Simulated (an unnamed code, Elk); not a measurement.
## unnamed-code LAPW against Elk on Hf

```xyz
1
Lattice="-1.7675 1.7675 1.7675 1.7675 -1.7675 1.7675 1.7675 1.7675 -1.7675" Properties=species:S:1:pos:R:3 pbc="T T T"
Hf    0.0000    0.0000    0.0000
```

Conventional cell: a = 3.535 Å, b = 3.535 Å, c = 3.535 Å, α = 90.00°, β = 90.00°, γ = 90.00°. Hf (atom 1) is surrounded by 8 Hf at 3.06 Å.

The cell is the one relaxed in the Materials Project (mp-100), not relaxed further here; entries there can be hypothetical.

No spin–orbit coupling, which matters for the heavy atoms here.

Levels of theory: DFT, PBE, all-electron LAPW, scalar-relativistic (unnamed code); DFT, PBE, all-electron APW+lo, Dirac cores, scalar-relativistic bands (Elk 11.2.3 with local patches).

For LAPW: a Γ-centred 14×14×14 k mesh, Fermi–Dirac smearing of 0.05 eV, basis error target 0.5 meV/atom, no spin polarisation. Elk uses a Γ-centred 13×13×13 k mesh, Fermi–Dirac smearing of 0.0816 eV, R·Kmax = 8 on the mean sphere radius, lmax = 10.

Levels are in eV from the Fermi level of each run, named by the unnamed code's filling and matched by band index.

```json
{"quantity": "third level below zero at Γ (0.000, 0.000, 0.000)", "unnamed code": "-11.380", "Elk": "-11.406", "difference": "-0.026"}
{"quantity": "highest filled level at Γ (0.000, 0.000, 0.000)", "unnamed code": "-7.051", "Elk": "-7.071", "difference": "-0.020"}
{"quantity": "lowest empty level at Γ (0.000, 0.000, 0.000)", "unnamed code": "1.549", "Elk": "1.538", "difference": "-0.011"}
{"quantity": "third level below zero at P (0.250, 0.250, 0.250)", "unnamed code": "-0.631", "Elk": "-0.645", "difference": "-0.014"}
{"quantity": "lowest empty level at P (0.250, 0.250, 0.250)", "unnamed code": "5.380", "Elk": "5.410", "difference": "+0.030"}
{"quantity": "third level below zero at N (0.000, 0.000, 0.500)", "unnamed code": "-11.368", "Elk": "-11.392", "difference": "-0.024"}
{"quantity": "highest filled level at N (0.000, 0.000, 0.500)", "unnamed code": "-0.503", "Elk": "-0.516", "difference": "-0.013"}
{"quantity": "lowest empty level at N (0.000, 0.000, 0.500)", "unnamed code": "1.128", "Elk": "1.116", "difference": "-0.012"}
```

Question: How closely do the listed levels (all under 8 eV) agree, and where least?

Answer: On average within 19 meV; the largest difference is 30 meV, for the lowest empty level at P (0.250, 0.250, 0.250). Mesh, smearing or basis can differ between the runs, so the differences give a measure of numerical error and don't rank the programs.

Wall time: unnamed code, 14 s, on one thread (processor not recorded). Time covers all that its run computed. The unnamed code was a development build.
